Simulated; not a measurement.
# FeRh: converged, but where?

FeRh is taken as a measured crystal structure (space group Pm-3m), 2 atoms in the cell. Source: COD entry 1541194; the sample's temperature and pressure aren't taken into account, and it need not be the stable phase.

These are results of DFT, PBE, PAW, plane waves, scalar-relativistic, not measurements.

```yaml
crystal:
  lattice:
    - [2.993, 0.0, 0.0]
    - [0.0, 2.993, 0.0]
    - [0.0, 0.0, 2.993]
  atoms:
    - { symbol: Rh, position: [0.5, 0.5, 0.5] }
    - { symbol: Fe, position: [0.0, 0.0, 0.0] }
hamiltonian:
  xc: pbe
  pseudopotentials: { kind: paw }
basis:
  ecutwfc: 420
kpoints:
  mp_grid: { grid: [9, 9, 9] }
scf:
  occupations: { method: fermi_dirac, width: 0.1 }
  lower_state_search: "off"
output:
  forces: true
  stress: true
magnetization:
  spin_polarized: true
```

Wall time and machine: 2.8 s on 2 threads of Arm Neoverse V1, on a shared host, peak memory 0.3 GiB.

The end of the output:

```
SCF converged after 19 iterations
an eigenvalue changed by more than its tolerance at an iteration that met the thresholds in force, so the SCF went on 1 time: the last check found none over its tolerance
Magnetization: 4.2453 μB (18.6227 up, 14.3773 down)
Absolute magnetization: 4.3487 μB (∫|ρ↑−ρ↓|, with the PAW one-centre terms)
Spin contamination: 0.0550 ħ² per cell (⟨S²⟩ above its minimum at these occupations)
Per-site moments (μB) at R_I (Å): [(1.0421, 1.0692), (3.2029, 1.0692)]
Free energy (F): -10883.473941 eV
Harris-Foulkes:  -10883.473941 eV  (|F-HF|=9.70e-10)
Internal energy: -10883.412591 eV  (E = F + TS)
E sigma→0 (E₀):  -10883.443266 eV
Entropy (-TS):   -0.061350 eV (-30.675 meV/atom)
Fermi energy:    19.494622 eV
--- Forces (eV/Å), atoms counted from 1 ---
  atom   1  Rh     0.00000000     0.00000000     0.00000000
  atom   2  Fe    -0.00000000    -0.00000000    -0.00000000
--- Stress (GPa, compression-positive) ---
        3.358335      -0.000000       0.000000
       -0.000000       3.358335       0.000000
        0.000000       0.000000       3.358335
  P = ⅓ Tr σ = 3.3583 GPa (33.583 kbar)
```

No moments are typed, so the program seeds parallel moments of its own.


Question: Has the SCF ended in the lowest solution? If not, by how much is it too high?

Answer: As far as the runs go, yes: it is the lowest of 2 states reached by 11 converged runs, and the next lies 497 meV/atom higher (non-magnetic (no spin polarisation), no gap on the k-mesh). That doesn't prove a ground state. Orders that need a larger cell or non-collinear spins weren't tried.
